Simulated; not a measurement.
## SnSeS under changes of volume

One of the cells (25.975 Å³/atom); the others are scaled copies at fixed shape and fractional positions:

```xyz
3
Lattice="3.7602 0.0000 0.0000 -1.8801 3.2564 0.0000 0.0000 0.0000 6.3640" Properties=species:S:1:pos:R:3 pbc="T T T"
Sn    0.0000    2.1710    0.0487
Se    0.0000    0.0000    4.8221
S     1.8801    1.0855    1.4933
```

The cell comes from a database or a generator and needn't be the stable form of this composition.

```yaml
Program: an electronic-structure code
Functional: PBE
Potentials_or_basis: all-electron LAPW, scalar-relativistic
Cutoff: 257 eV (chosen from the basis error)
Basis_error_allowed: 0.001 eV/atom
k_mesh: 8 × 8 × 4
Occupations: fermi-dirac, width 0.05 eV
Spin: no spin polarisation
```

| volume (Å³/atom) | energy over the lowest point (meV/atom) | pressure (GPa) | gap on the mesh (eV) | largest force (eV/Å) |
| --- | --- | --- | --- | --- |
| 24.417 | 46.36 | 7.0 | 1.11 | 0.930 |
| 24.936 | 26.84 | 5.1 | 1.07 | 0.687 |
| 25.456 | 13.02 | 3.5 | 1.03 | 0.464 |
| 25.975 | 4.29 | 2.0 | 1.00 | 0.259 |
| 26.495 | 0.11 | 0.6 | 0.96 | 0.070 |
| 27.015 | 0.00 | -0.5 | 0.92 | 0.103 |
| 27.534 | ? | ? | ? | ? |

**Question.** What does the run at 27.534 Å³/atom give?

**Answer.** Energy over the lowest point 3.52 meV/atom; pressure -1.6 GPa; gap on the mesh 0.89 eV; largest force 0.262 eV/Å.

Worked out: A Birch-Murnaghan fit of order 3 (a polynomial in V^(-2/3)) to the other rows has its minimum at 26.77 Å³/atom with B0 = V·E''(V) = 61 GPa and B' = 4.8 at fixed shape and positions, which overstates the stiffness. It gives 3.51 meV/atom at 27.534 Å³/atom, against the run's 3.52, and -dE/dV = -1.6 GPa, against -1.6. A straight line through the other rows of the gap, of slope -1.85 eV per unit of ln V, extrapolates to 0.89 eV, against the run's 0.89.

Energies are extrapolated to zero smearing.

Caveats: spin-orbit coupling is left out, which moves the levels of the heavy elements; this functional lacks dispersion, which binds the layers, so the pressure and a relaxed spacing across them are unreliable.

A mesh can miss the band edges.

Timing: 6 timed runs behind this (PBE single point; inputs of 3 atoms) needed 20 to 21 s of wall time each (median 20 s), on 2 threads of Arm Neoverse V2. Launch command: `dft run input.yaml --threads 2 --pin off --max-ram 6144MiB --backend cpu --events-out ev --progress --plain --runs-dir out`. The hosts were shared, so the times are rough. The program was a development build.
